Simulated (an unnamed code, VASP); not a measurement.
**One calculation of Cu2O (Cuprite), two programs**

```
Cu O
1.0
     4.26000    0.00000    0.00000
     0.00000    4.26000    0.00000
     0.00000    0.00000    4.26000
Cu O
4 2
Cartesian
  3.1950 1.0650 3.1950
  3.1950 3.1950 1.0650
  1.0650 3.1950 3.1950
  1.0650 1.0650 1.0650
  2.1300 2.1300 2.1300
  0.0000 0.0000 0.0000
```

Alike in both runs: task single point; functional PBE; k mesh 6 × 6 × 6; occupations gaussian, width 0.015 eV; no spin polarisation.

|  | VASP | unnamed code |
| --- | --- | --- |
| version | VASP 6.6.1 | unnamed code |
| potentials or method | VASP PAW PBE potentials, release 64 (Cu, O) | unnamed-code PAW |
| plane-wave cutoff (eV) | 520 | 420 |
| valence electrons in the cell | 56 | 88 |

The unnamed code gave:

- gap on the k mesh at the Fermi level (eV): 0.53
- least direct gap on the mesh (eV): 0.53
- pressure (GPa): 3.2

**Question.** Estimate VASP's values.

**Answer.** gap on the k mesh at the Fermi level (eV): 0.54; least direct gap on the mesh (eV): 0.54; pressure (GPa): 4.0.

With one functional, cell and mesh, what is left measures potentials, basis and numerics. The two sets of potentials don't hold the same shells in valence.

Caveats: the pressure holds a Pulay correction of +0.4 GPa for the finite cutoff (unnamed code). A k mesh can miss the band edges. PBE gaps usually lie below the measured ones, often by a third to a half.

How long it took:

|  | VASP | unnamed code |
| --- | --- | --- |
| wall time | not given | 11 s |
| run on | 1 core | 2 threads |
| processor | Intel Xeon 6975P-C (Granite Rapids) | Intel Xeon at 2.5 GHz (Skylake/Cascade Lake) |
| launch command | `mpirun -np 1 vasp_std > vasp.out` | `dft run input.yaml --threads 2 --pin off --max-ram 5632MiB --backend cpu --events-out ev --progress --plain --runs-dir out` |

Each run was timed once on a host shared with other jobs, which can slow it. A time includes anything else that the run computed. The unnamed code was a development build. These times show the scale of the cost.
